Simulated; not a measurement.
# Defect calculation, host ZnO

These are results of an electronic-structure code, DFT PBE, scalar-relativistic, plane waves, PAW, not measurements. (420 eV cutoff, 2×2×2 k-mesh, shifted by half a step, Gaussian smearing of 0.01 eV, collinear spin in charge +1, -1 alone)

Host crystal, relaxed:

```yaml
crystal:
  lattice:
    - [3.27939, 0.00000, 0.00000]
    - [-1.63970, 2.84004, 0.00000]
    - [0.00000, 0.00000, 5.29323]
  atoms:
    - { symbol: Zn, position: [0.66667, 0.33333, 0.50060] }
    - { symbol: Zn, position: [0.33333, 0.66667, 0.00060] }
    - { symbol: O, position: [0.66667, 0.33333, 0.87971] }
    - { symbol: O, position: [0.33333, 0.66667, 0.37971] }
```

Supercell of 36 atoms, rows in host cell vectors: -2 -1 1; 1 -1 1; 1 2 1. Atoms relax at the host's cell from a start displaced at random by 0.05 Å near the defect, so other minima may exist. The cell is small, so energies carry finite-size errors of tenths of an eV. The host's Kohn–Sham gap is 0.74 eV. Atoms are taken from and returned to the elements' standard states. Charged cells are corrected for image charges with the computed static dielectric tensor (mean 10.9) and aligned with the host's potential at far atoms (alignment terms reach 0.75 eV; the program doubts the alignment in some charges, where it is up to 0.75 eV). No band-filling term is added, and the Fermi level counts from the host's valence band top.

Spin-orbit coupling is left out, which matters for the bands and energies of heavy elements.

The defect is a foreign atom on a Zn site at (0.667, 0.333, 0.501) of the host cell.

```json
{"charge": "+1", "E_f at the valence band top (eV)": "-0.57", "over the neutral state (eV)": "0.18", "moment (μB)": "1.00", "largest move (Å)": "0.49", "atoms near the site": "3 O at 2.43 Å, 1 O at 2.46 Å"}
{"charge": "0", "E_f at the valence band top (eV)": "-0.74", "over the neutral state (eV)": "0.00", "moment (μB)": "0.00", "largest move (Å)": "0.50", "atoms near the site": "3 O at 2.42 Å, 1 O at 2.45 Å"}
{"charge": "-1", "E_f at the valence band top (eV)": "1.54", "over the neutral state (eV)": "2.28", "moment (μB)": "0.50", "largest move (Å)": "0.49", "atoms near the site": "2 O at 2.41 Å, 1 O at 2.42 Å, 1 O at 2.45 Å"}
```

Among the charges computed the stable one is 0 at the valence band top and stays so across the gap. In charge +1, -1 the extra carrier would gain by moving to a band edge of the host, so it isn't bound in the gap. In charge +1, -1 the cell has partly filled bands: a level of the defect may be part filled, the carrier may sit in the host's bands, or levels may cross between the k points, so transitions that involve it are doubtful. Fractional moments come from partly filled bands of the small cell.

Problem. Which element is it? Judge by the nearest distance in charge 0 and covalent radii.
A. Be
B. N
C. O
D. S
E. Ba

Solution. E. The nearest neighbour is O at 2.42 Å, and the summed covalent radii with O are 2.81 Å for Ba, 1.62 Å for Be, 1.37 Å for N, 1.32 Å for O, 1.71 Å for S, so Ba fits best. Bonds can miss such sums by a tenth of an ångström or more.

Timing: 7 of the runs behind this took 3.5 to 76 s of wall time each (median 37 s), on 1 to 4 threads of AMD EPYC 9R45 (Zen 5) or Intel Xeon 6975P-C (Granite Rapids), where recorded. Of these: PBE single point, 4.3 s on 4 threads; PBE relaxation (3 runs), 37 to 76 s each on 4 threads. Launch command of the longest: `dft run input.yaml --threads 4 --pin off --max-ram 10240MiB --backend cpu --events-out ev --progress --plain --runs-dir out`. The times give a sense of scale, and aren't a controlled comparison. Some machines were shared with other jobs. The program was a development build.
